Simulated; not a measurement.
# EuS: magnetic states

The task, for EuS: compare magnetic states.

The COD entry's cell or inner coordinates are ideal or old and differ from later refinements, so a difference from it is no clean test against experiment.

Computed with an electronic-structure code (DFT PBE+U, scalar-relativistic, plane waves, PAW, unless a step's input says otherwise).

**Experimental background.**

“Crystal-field mediated electronic transitions of EuS up to 35 GPa”, 2022, pmc:8786971 reports, for a powder of EuS at 300 K: band gap 1.72 eV (direct).

How close the calculation comes is told below.

### Step 1. The system as given

Symmetry: Fm-3m, No. 225, cubic system. Conventional cell: a = 5.957 Å, b = 5.957 Å, c = 5.957 Å, α = 90.00°, β = 90.00°, γ = 90.00°. Around Eu (site symmetry m-3m) lie 6 S at 2.98 Å. Around S (site symmetry m-3m) lie 6 Eu at 2.98 Å.

As a file:

```
CELL_PARAMETERS angstrom
0.00000 2.97850 2.97850
2.97850 0.00000 2.97850
2.97850 2.97850 0.00000
ATOMIC_POSITIONS crystal
Eu 0.00000 0.00000 0.00000
S 0.50000 0.50000 0.50000
```

The structure rests on an entry of the Crystallography Open Database; cell or positions may have been set otherwise for this series.

### Step 2. Single point: EuS, moments +

input.yaml

```yaml
crystal:
  lattice:
    - [0.0, 2.9785, 2.9785]
    - [2.9785, 0.0, 2.9785]
    - [2.9785, 2.9785, 0.0]
  atoms:
    - { symbol: Eu, position: [0.0, 0.0, 0.0], spin: 7.0 }
    - { symbol: S, position: [0.5, 0.5, 0.5] }
magnetization:
  spin_polarized: true
scf:
  occupations: { method: gaussian, width: 0.02 }
output:
  eigenvalues: true
  populations: true
  write_density: true
  write_potential: true
  elf: true
  volumetric_format: npy
hamiltonian:
  hubbard: { sites: [{ species: Eu, l: f, u_eff: 5.0 }] }
  xc: pbe
kpoints:
  mp_grid: { grid: [10, 10, 10] }
```

The run is started by

```sh
> dft run input.yaml --threads 2 --pin off --max-ram 6144MiB --backend cpu --events-out ev --progress --plain --runs-dir out
```

What it wrote:

```text
Warning: RAYON_NUM_THREADS=2 ignored (pool sized by the plan → 2); use --threads N
Eu: projections on atomic orbitals take those of the free atom [Kr 4d10] 4f7 5s2 5p6 5d0 6s2, of charge +0.00 (hamiltonian.pseudopotentials.projection_atoms); the dataset's partial waves leave at most 1.0e-3 of an orbital's norm unspanned inside its sphere
S: projections on atomic orbitals take those of the free atom [Ne] 3s2 3p4, of charge +0.00 (hamiltonian.pseudopotentials.projection_atoms); the dataset's partial waves leave at most 1.6e-7 of an orbital's norm unspanned inside its sphere
Engine: dft, x86_64-unknown-linux-gnu
Pseudopotentials: kind: paw
Pseudopotential: Eu, paw, valence charge 17, recommended cutoff 420 eV (normal), Eu.paw
Pseudopotential: S, paw, valence charge 6, recommended cutoff 420 eV (normal), S.paw
Functional definition: PBE
  parameter kappa = 0.804
  parameter beta = 0.06672455060314922
  exchange = pbe_x(kappa = kappa, mu = beta*pi^2/3)
  correlation = pbe_c(beta = beta)
Crystal: 2 atoms, lattice volume = 52.847 Å³
Basis set: ecut = 420 eV, 1037 PW (Γ)
Bands: 22, of which v1, the nominal top of the filled ones, is band 12 counted from 1 (11 counted from 0)
Symmetry: 48 space group operations
Space group: Fm-3m (ITA 225), of the structure as read, at distance tolerance 3.8e-5 Å
Magnetic group: BNS 225.116 (UNI 1618), of the structure as read, at distance tolerance 3.8e-5 Å
k-points: 47 of 1000
Non-local potential: Eu, projectors of the file, l = 0: 3, l = 1: 2, l = 2: 2, l = 3: 3
Non-local potential: S, projectors of the file, l = 0: 2, l = 1: 2, l = 2: 2
PAW form: soft (Blöchl's): semilocal exchange-correlation on the pseudo side does not see the compensation charge
PAW one-centre angular grid: Eu, 590 points (default); XC on 64 Gauss nodes
PAW one-centre angular grid: S, 110 points (default); XC on 64 Gauss nodes
Initial density: superposition of atomic densities (chi_scale 0.1, normalization cell)
Initial wavefunctions: pseudopotential atomic-orbital guess
Functional: x = pbe(κ = 0.804, μ = 0.2195149727645171), c = pbe(β = 0.06672455060314922)
SCF iter   1: F=—  HF=-9671.272425 eV  |F-HF|=—  |Δ(HF+E_count)|=         —  Δρ=5.04e-2 (↑5.04e-2 ↓3.37e-2)  dr2=1.79e0  dr2_m=4.72e-1  M=6.987 μB ∫|m|=7.058 μB  β_m=0.30  ethr=3.10e-3  ⟨swp⟩=6.0  Hψ=10093  notcnv=0  defer=11
preconditioner: auto → none  [insulator: Δε(μ)=0.101 eV  Ē_g=14.302 eV  σ=0.020 eV  W_gap=0.99  n_scr=14 (ndim 8)  ℏωp=23.4 eV  f_vac=0.000  D(μ)=0.05/eV (n_scr^D=0)  ε∞_Penn≈3.7]
SCF iter   2: F=—  HF=-9671.362422 eV  |F-HF|=—  |Δ(HF+E_count)|=   9.00e-2  Δρ=2.78e-2 (↑2.78e-2 ↓2.00e-2)  dr2=3.22e-1  dr2_m=2.00e-1  M=6.997 μB ∫|m|=7.088 μB  β_m=0.42  ethr=3.10e-3  ⟨swp⟩=3.1  Hψ=5223  notcnv=0  defer=10
SCF iter   3: F=—  HF=-9672.231835 eV  |F-HF|=—  |Δ(HF+E_count)|=   8.69e-1  Δρ=1.23e-2 (↑1.23e-2 ↓7.62e-3)  dr2=3.43e-2  dr2_m=3.81e-2  M=7.000 μB ∫|m|=7.124 μB  β_m=0.63  ethr=1.40e-3  ⟨swp⟩=2.9  Hψ=4431  notcnv=0
SCF iter   4: F=—  HF=-9672.609495 eV  |F-HF|=—  |Δ(HF+E_count)|=   3.78e-1  Δρ=8.01e-3 (↑8.01e-3 ↓1.01e-3)  dr2=2.33e-2  dr2_m=9.16e-3  M=7.000 μB ∫|m|=7.152 μB  β_m=0.81  ethr=1.49e-4  ⟨swp⟩=2.5  Hψ=4743  notcnv=0
SCF iter   5: F=—  HF=-9672.639528 eV  |F-HF|=—  |Δ(HF+E_count)|=   3.00e-2  Δρ=2.67e-3 (↑2.67e-3 ↓2.10e-3)  dr2=2.05e-2  dr2_m=1.16e-4  M=7.000 μB ∫|m|=7.139 μB  β_m=0.68  ethr=1.01e-4  ⟨swp⟩=3.9  Hψ=5460  notcnv=0
SCF iter   6: F=—  HF=-9672.627948 eV  |F-HF|=—  |Δ(HF+E_count)|=   1.16e-2  Δρ=4.41e-3 (↑4.41e-3 ↓6.36e-4)  dr2=9.53e-3  dr2_m=2.32e-3  M=7.000 μB ∫|m|=7.136 μB  β_m=0.60  ethr=8.92e-5  ⟨swp⟩=3.3  Hψ=4630  notcnv=0
SCF iter   7: F=—  HF=-9672.632021 eV  |F-HF|=—  |Δ(HF+E_count)|=   4.07e-3  Δρ=1.38e-4 (↑1.38e-4 ↓1.04e-4)  dr2=3.64e-6  dr2_m=4.93e-6  M=7.000 μB ∫|m|=7.139 μB  β_m=0.79  ethr=4.14e-5  ⟨swp⟩=3.4  Hψ=5054  notcnv=0
SCF iter   8: F=—  HF=-9672.632305 eV  |F-HF|=—  |Δ(HF+E_count)|=   2.84e-4  Δρ=4.76e-4 (↑4.76e-4 ↓2.18e-5)  dr2=9.98e-5  dr2_m=2.83e-5  M=7.000 μB ∫|m|=7.137 μB  β_m=0.79  ethr=1.58e-8  ⟨swp⟩=2.1  Hψ=4134  notcnv=0
Initial density: handed on by an earlier stage of this run
iter 1 solved again at ethr=6.40e-7 eV; its pass at ethr=4.35e-6 eV (dr2=1.47e-4 eV) is discarded
SCF iter   1: F=—  HF=-9672.632313 eV  |F-HF|=—  |Δ(HF+E_count)|=         —  Δρ=5.60e-4 (↑5.60e-4 ↓2.33e-5)  dr2=1.38e-4  dr2_m=3.92e-5  M=7.000 μB ∫|m|=7.137 μB  ethr=6.40e-7  ⟨swp⟩=2.6  Hψ=16422  notcnv=0
iteration 1: the SCF starts in the orbital order of the open f shells that the search before it chose, by its bands or by converging an SCF in each of two, with that order's moments; no other order was found more than 0.2 meV higher (one found slightly lower counts as degenerate)
preconditioner: auto → none  [insulator: Δε(μ)=0.465 eV  Ē_g=13.946 eV  σ=0.020 eV  W_gap=1.00  n_scr=14 (ndim 8)  ℏωp=23.4 eV  f_vac=0.000  D(μ)=0.00/eV (n_scr^D=0)  ε∞_Penn≈3.8]
SCF iter   2: F=—  HF=-9672.632523 eV  |F-HF|=—  |Δ(HF+E_count)|=   2.11e-4  Δρ=8.93e-4 (↑8.93e-4 ↓1.78e-4)  dr2=5.38e-4  dr2_m=7.05e-5  M=7.000 μB ∫|m|=7.138 μB  β_m=0.30  ethr=5.99e-7  ⟨swp⟩=2.5  Hψ=4396  notcnv=0
SCF iter   3: F=—  HF=-9672.632308 eV  |F-HF|=—  |Δ(HF+E_count)|=   2.16e-4  Δρ=6.04e-5 (↑6.04e-5 ↓2.26e-5)  dr2=2.71e-6  dr2_m=5.05e-7  M=7.000 μB ∫|m|=7.137 μB  β_m=0.29  ethr=5.99e-7  ⟨swp⟩=2.4  Hψ=4061  notcnv=0
SCF iter   4: F=—  HF=-9672.632307 eV  |F-HF|=—  |Δ(HF+E_count)|=   5.65e-7  Δρ=1.88e-5 (↑1.88e-5 ↓1.43e-5)  dr2=1.20e-7  dr2_m=7.69e-8  M=7.000 μB ∫|m|=7.137 μB  β_m=0.42  ethr=1.18e-8  ⟨swp⟩=2.3  Hψ=2767  notcnv=0
SCF iter   5: F=-9672.632307 eV  HF=-9672.632307 eV  |F-HF|=2.83e-8  |Δ(HF+E_count)|=   8.63e-8  Δρ=1.20e-5 (↑1.20e-5 ↓5.98e-6)  dr2=2.39e-8  dr2_m=2.88e-8  M=7.000 μB ∫|m|=7.137 μB  ethr=4.35e-10  ⟨swp⟩=3.7  Hψ=5960  notcnv=0
SCF 1 converged in 5 iterations: F = -9672.632307 eV  dr2 = 2.39e-8
SCF converged after 13 iterations (8 of them in the search for the orbital order of the open f shells)
Magnetization: 7.0000 μB (15.0000 up, 8.0000 down)
Absolute magnetization: 7.1369 μB (∫|ρ↑−ρ↓|, with the PAW one-centre terms)
Spin contamination: 0.0094 ħ² per cell (⟨S²⟩ above its minimum at these occupations)
Per-site moments (μB) at R_I (Å): [(6.857379848413901, 1.22863125), (-0.06465796090369874, 1.22863125)]
Free energy (F): -9672.632307 eV
Harris-Foulkes:  -9672.632307 eV  (|F-HF|=2.83e-8)
Internal energy: -9672.632307 eV  (E = F + TS)
E sigma→0 (E₀):  -9672.632307 eV
Fermi energy:    9.423664 eV
--- Per-component energies (eV) ---
  E_band       = -15.681014
  E_kinetic    = 458.668673
  E_local      = -2163.780692  (includes V_loc(G=0)·N_el)
  E_nonlocal   = 507.809307
  E_hartree    = 861.019469
  E_xc         = -275.066642
  E_vxc        = -291.283441  (∫ρ·V_xc dr)
  E_hubbard    = 0.128708  (on-site DFT+U / exact-exchange correction)
  E_vhub       = -17.186635  (the Hubbard potential's part of the band-sum identity)
  E_paw        = -6991.766449  (= ΣΔE_a)
  E_vpaw       = -231.954488  (= ΣTr[D̂ρ^β])
  E_aug_tail   = 0.000002  (compensation charges beyond the density's cutoff)
  E_ewald      = -2069.644683
  E_smearing   = -0.000000  (= −TS)
  E_closure    = -0.000000  (closes the sum)
  Σ components = -9672.632307   (vs F -9672.632307, Δ=0.00e0)
--- Band table (eV; the first three rows and the last of 94) ---
  k-point 0 ↑: bands = ["-30.6354", "-9.4284", "-9.4284", "-9.4284", "-3.1104", "7.1103", "7.1103", "7.1103", "8.1932", "8.3920", "8.3920", "8.3920", "9.1953", "9.1953", "9.1953", "11.2913", "11.5717", "11.5717", "11.5717", "12.4434", "12.4434", "17.9174"]
  k-point 1 ↑: bands = ["-30.6341", "-9.4649", "-9.4308", "-9.4308", "-3.0326", "6.8800", "7.0602", "7.0602", "8.2001", "8.3756", "8.3756", "8.3926", "8.9496", "9.0284", "9.0284", "11.5456", "11.7595", "11.7595", "11.9137", "12.8083", "12.8083", "18.3078"]
  k-point 2 ↑: bands = ["-30.6307", "-9.5575", "-9.4373", "-9.4373", "-2.8281", "6.3033", "6.9194", "6.9194", "8.2165", "8.3358", "8.3358", "8.3939", "8.6432", "8.7285", "8.7285", "11.7515", "12.2548", "12.2548", "12.9845", "13.7249", "13.7249", "19.1345"]
  k-point 46 ↓: bands = ["-27.4872", "-7.3514", "-7.2872", "-7.2815", "-2.5395", "6.4988", "6.7380", "6.9423", "11.9803", "13.6158", "14.7237", "15.4446", "16.5412", "17.4422", "17.7206", "17.8036", "18.0372", "18.0399", "18.0524", "18.1280", "18.1517", "19.5319"]
Occupation matrices written to <dir>
--- Löwdin populations: 2 sites ---
  site symbol       q [e]    m [muB]
     0     Eu     16.6810     7.0826
     1      S      6.2892    -0.0900
  spilling = 0.001295 (of n_electrons = 23.000000)
```

Wall time 5.7 s (2 threads of Intel Xeon 6975P-C (Granite Rapids), shared host); peak memory 0.51 GiB.

Site by site:

```csv
atom,moment in the atom's sphere (μB),Löwdin electrons
Eu1,6.86,16.68
S2,-0.06,6.29
```

Axes a, b and c in the maps are those of this run's conventional cell (a, b, c = 5.957, 5.957, 5.957 Å).

Density in a lattice plane of the grid's cell (edges 5.96 and 5.96 Å, at 0.000 of the third edge), which holds Eu and S.

Values in e/Å³, 12 rows by 12 columns:
```
 6.29  2.94  0.48  0.14  0.40  1.00  1.05  1.00  0.40  0.14  0.48  2.94
 0.87  0.48  0.12  0.07  0.17  0.40  0.57  0.40  0.17  0.07  0.12  0.48
 0.20  0.14  0.07  0.05  0.07  0.14  0.20  0.14  0.07  0.05  0.07  0.14
 0.57  0.40  0.17  0.07  0.12  0.48  0.87  0.48  0.12  0.07  0.17  0.40
 1.05  1.00  0.40  0.14  0.48  2.94  6.29  2.94  0.48  0.14  0.40  1.00
-0.04  1.05  0.57  0.20  0.87  6.29 15.63  6.29  0.87  0.20  0.57  1.05
 1.05  1.00  0.40  0.14  0.48  2.94  6.29  2.94  0.48  0.14  0.40  1.00
 0.57  0.40  0.17  0.07  0.12  0.48  0.87  0.48  0.12  0.07  0.17  0.40
 0.20  0.14  0.07  0.05  0.07  0.14  0.20  0.14  0.07  0.05  0.07  0.14
 0.87  0.48  0.12  0.07  0.17  0.40  0.57  0.40  0.17  0.07  0.12  0.48
 6.29  2.94  0.48  0.14  0.40  1.00  1.05  1.00  0.40  0.14  0.48  2.94
15.63  6.29  0.87  0.20  0.57  1.05 -0.04  1.05  0.57  0.20  0.87  6.29
```
Columns run along the first of these edges and rows up along the second, over one cell in 12 and 12 even steps from the bottom left corner. Atoms in the plane (fractional): Eu at (0.00, 0.00), Eu at (0.50, 0.50), S at (0.00, 0.50), S at (0.50, 0.00).

ELF in the same plane.

Values, 12 rows by 12 columns:
```
0.67 0.78 0.41 0.14 0.80 0.82 0.60 0.82 0.80 0.14 0.41 0.78
0.57 0.41 0.09 0.10 0.61 0.80 0.83 0.80 0.61 0.10 0.09 0.41
0.16 0.14 0.10 0.06 0.10 0.14 0.16 0.14 0.10 0.06 0.10 0.14
0.83 0.80 0.61 0.10 0.09 0.41 0.57 0.41 0.09 0.10 0.61 0.80
0.60 0.82 0.80 0.14 0.41 0.78 0.67 0.78 0.41 0.14 0.80 0.82
0.02 0.60 0.83 0.16 0.57 0.67 0.00 0.67 0.57 0.16 0.83 0.60
0.60 0.82 0.80 0.14 0.41 0.78 0.67 0.78 0.41 0.14 0.80 0.82
0.83 0.80 0.61 0.10 0.09 0.41 0.57 0.41 0.09 0.10 0.61 0.80
0.16 0.14 0.10 0.06 0.10 0.14 0.16 0.14 0.10 0.06 0.10 0.14
0.57 0.41 0.09 0.10 0.61 0.80 0.83 0.80 0.61 0.10 0.09 0.41
0.67 0.78 0.41 0.14 0.80 0.82 0.60 0.82 0.80 0.14 0.41 0.78
0.00 0.67 0.57 0.16 0.83 0.60 0.02 0.60 0.83 0.16 0.57 0.67
```
Columns run along the first of these edges and rows up along the second, over one cell in 12 and 12 even steps from the bottom left corner. Atoms in the plane (fractional): Eu at (0.00, 0.00), Eu at (0.50, 0.50), S at (0.00, 0.50), S at (0.50, 0.00).

Both are smooth fields of the valence electrons: close to the nuclei they are not physical.

Spin density (up less down) in a lattice plane of the grid's cell (edges 5.96 and 5.96 Å, at 0.000 of the third edge), which holds Eu and S.

Values in e/Å³, 12 rows by 12 columns:
```
 4.18  1.05  0.07  0.01  0.00 -0.02 -0.02 -0.02  0.00  0.01  0.07  1.04
 0.14  0.07  0.02  0.01  0.00  0.00 -0.01  0.00  0.00  0.01  0.02  0.07
 0.01  0.01  0.01  0.01  0.01  0.01  0.01  0.01  0.01  0.01  0.01  0.01
-0.01  0.00  0.00  0.01  0.02  0.07  0.14  0.07  0.02  0.01  0.00  0.00
-0.02 -0.02  0.00  0.01  0.07  1.05  4.18  1.04  0.07  0.01  0.00 -0.02
 0.01 -0.02 -0.01  0.01  0.14  4.18 17.86  4.18  0.14  0.01 -0.01 -0.02
-0.02 -0.02  0.00  0.01  0.07  1.04  4.18  1.05  0.07  0.01  0.00 -0.02
-0.01  0.00  0.00  0.01  0.02  0.07  0.14  0.07  0.02  0.01  0.00  0.00
 0.01  0.01  0.01  0.01  0.01  0.01  0.01  0.01  0.01  0.01  0.01  0.01
 0.14  0.07  0.02  0.01  0.00  0.00 -0.01  0.00  0.00  0.01  0.02  0.07
 4.18  1.04  0.07  0.01  0.00 -0.02 -0.02 -0.02  0.00  0.01  0.07  1.05
17.86  4.18  0.14  0.01 -0.01 -0.02  0.01 -0.02 -0.01  0.01  0.14  4.18
```
Columns run along the first of these edges and rows up along the second, over one cell in 12 and 12 even steps from the bottom left corner. Atoms in the plane (fractional): Eu at (0.00, 0.00), Eu at (0.50, 0.50), S at (0.00, 0.50), S at (0.50, 0.00).

Maxima of ELF outside the ion cores: 0.86 in the shell around S, 0.9 Å from S.

### Step 3. Single point: moments ++

input.yaml

```yaml
crystal:
  lattice:
    - [2.9785, 2.9785, 5.957]
    - [5.957, 2.9785, 2.9785]
    - [2.9785, 5.957, 2.9785]
  atoms:
    - { symbol: Eu, position: [0.0, 0.0, 0.0], spin: 7.0 }
    - { symbol: Eu, position: [0.5, 0.5, 0.5], spin: 7.0 }
    - { symbol: S, position: [0.25, 0.25, 0.25] }
    - { symbol: S, position: [0.75, 0.75, 0.75] }
magnetization:
  spin_polarized: true
scf:
  occupations: { method: gaussian, width: 0.02 }
output:
  populations: true
hamiltonian:
  hubbard: { sites: [{ species: Eu, l: f, u_eff: 5.0 }] }
  xc: pbe
kpoints:
  mp_grid: { grid: [6, 6, 6] }
```

The run is started by

```sh
> dft run input.yaml --threads 2 --pin off --max-ram 6144MiB --backend cpu --events-out ev --progress --plain --runs-dir out
```

What it wrote, shortened:

```text
Warning: RAYON_NUM_THREADS=2 ignored (pool sized by the plan → 2); use --threads N
[...]
Eu: projections on atomic orbitals take those of the free atom [Kr 4d10] 4f7 5s2 5p6 5d0 6s2, of charge +0.00 (hamiltonian.pseudopotentials.projection_atoms); the dataset's partial waves leave at most 1.0e-3 of an orbital's norm unspanned inside its sphere
S: projections on atomic orbitals take those of the free atom [Ne] 3s2 3p4, of charge +0.00 (hamiltonian.pseudopotentials.projection_atoms); the dataset's partial waves leave at most 1.6e-7 of an orbital's norm unspanned inside its sphere
[...]
[... 4 set-up lines as earlier in the session ...]
[...]
Crystal: 4 atoms, lattice volume = 105.695 Å³
[...]
SCF converged after 13 iterations (8 of them in the search for the orbital order of the open f shells)
Magnetization: 14.0000 μB (30.0000 up, 16.0000 down)
Absolute magnetization: 14.2721 μB (∫|ρ↑−ρ↓|, with the PAW one-centre terms)
Spin contamination: 0.0187 ħ² per cell (⟨S²⟩ above its minimum at these occupations)
Per-site moments (μB) at R_I (Å): [(6.857464909753309, 1.2286312499999998), (6.857464909753306, 1.22863125), (-0.06425967380891633, 1.22863125), (-0.06425967380891638, 1.2286312499999998)]
Free energy (F): -19345.263307 eV
[...]
E sigma→0 (E₀):  -19345.263307 eV
Fermi energy:    9.424474 eV
[...]
--- Band table (eV; the first three rows and the last of 64) ---
[...]
Occupation matrices written to <dir>
--- Löwdin populations: 4 sites ---
  site symbol       q [e]    m [muB]
     0     Eu     16.6804     7.0820
     1     Eu     16.6804     7.0820
     2      S      6.2898    -0.0894
     3      S      6.2898    -0.0894
  spilling = 0.001297 (of n_electrons = 46.000000)
```

It took 12 s on 2 threads of Intel Xeon 6975P-C (Granite Rapids), shared host; peak memory 0.58 GiB.

Per atom:

```csv
atom,moment in the atom's sphere (μB),Löwdin electrons
Eu1,6.86,16.68
Eu2,6.86,16.68
S3,-0.06,6.29
S4,-0.06,6.29
```

### Step 4. Single point: moments +−

input.yaml, as its differences from that of step 3:

```diff
@@ -7,3 +7,3 @@
     - { symbol: Eu, position: [0.0, 0.0, 0.0], spin: 7.0 }
-    - { symbol: Eu, position: [0.5, 0.5, 0.5], spin: 7.0 }
+    - { symbol: Eu, position: [0.5, 0.5, 0.5], spin: -7.0 }
     - { symbol: S, position: [0.25, 0.25, 0.25] }
```

The run is started by

```sh
> dft run input.yaml --threads 2 --pin off --max-ram 6144MiB --backend cpu --events-out ev --progress --plain --runs-dir out
```

What it wrote, shortened:

```text
Warning: RAYON_NUM_THREADS=2 ignored (pool sized by the plan → 2); use --threads N
[...]
Eu: projections on atomic orbitals take those of the free atom [Kr 4d10] 4f7 5s2 5p6 5d0 6s2, of charge +0.00 (hamiltonian.pseudopotentials.projection_atoms); the dataset's partial waves leave at most 1.0e-3 of an orbital's norm unspanned inside its sphere
S: projections on atomic orbitals take those of the free atom [Ne] 3s2 3p4, of charge +0.00 (hamiltonian.pseudopotentials.projection_atoms); the dataset's partial waves leave at most 1.6e-7 of an orbital's norm unspanned inside its sphere
[...]
[... 4 set-up lines as earlier in the session ...]
[...]
Crystal: 4 atoms, lattice volume = 105.695 Å³
[...]
SCF converged after 13 iterations (8 of them in the search for the orbital order of the open f shells)
Magnetization: 0.0000 μB (23.0000 up, 23.0000 down)
Absolute magnetization: 14.1572 μB (∫|ρ↑−ρ↓|, with the PAW one-centre terms)
Spin contamination: 7.0169 ħ² per cell (⟨S²⟩ above its minimum at these occupations)
Per-site moments (μB) at R_I (Å): [(6.857877027337151, 1.2286312499999998), (-6.857881650919738, 1.22863125), (1.1324611334533745e-6, 1.22863125), (1.132461133526811e-6, 1.2286312499999998)]
Free energy (F): -19345.252065 eV
[...]
E sigma→0 (E₀):  -19345.252065 eV
Fermi energy:    9.402259 eV
[...]
--- Band table (eV; the first three rows and the last of 64) ---
[...]
Occupation matrices written to <dir>
--- Löwdin populations: 4 sites ---
  site symbol       q [e]    m [muB]
     0     Eu     16.6779     7.0487
     1     Eu     16.6779    -7.0487
     2      S      6.2918     0.0000
     3      S      6.2918     0.0000
  spilling = 0.001316 (of n_electrons = 46.000000)
```

It took 11 s on 2 threads of Intel Xeon 6975P-C (Granite Rapids), shared host; peak memory 0.59 GiB.

Per atom:

| atom | moment in the atom's sphere (μB) | Löwdin electrons |
| --- | --- | --- |
| Eu1 | 6.86 | 16.68 |
| Eu2 | -6.86 | 16.68 |
| S3 | 0.00 | 6.29 |
| S4 | 0.00 | 6.29 |

[end of part 1 of 2]
